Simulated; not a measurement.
# InP: zone-centre modes under pressure

InP, F-43m, a = 5.959 Å. The program: PBE, PAW, 420 eV, Γ-centred 10×10×10 mesh on 2 atoms, fixed occupations; no spin polarisation. Cell and atoms are relaxed at each pressure with the symmetry kept; optical modes at Γ by linear response, in cm⁻¹, the highest, without the LO field. The real crystal is known to change phase within this range, so the rows at high pressure are metastable.

```
P (GPa) V (Å³/atom)     ω1
      0       26.454  284.1
      3       25.284  301.5
      8       23.816  325.6
     15       22.317      ?
```

Question: Get the mode's Grüneisen parameter γ = −d ln ω/d ln V from the other rows and predict the missing frequency.

Answer: ln(V/V0) = 0.0000, -0.0452, -0.1050, -0.1701; a line through ln(ω/ω0) of the 3 known rows gives ω1: γ = 1.298 (intercept 0.0003), predicted 354.4, computed 353.5. The miss is 0.3 %, or 1 % of the shift under pressure, so a constant γ serves at that level.

Run times: 4 timed runs behind this (PBE phonon) took 79 to 83 s of wall time each, on one thread of Arm Neoverse V2. The hosts were shared, so the times are rough. The program was a development build.
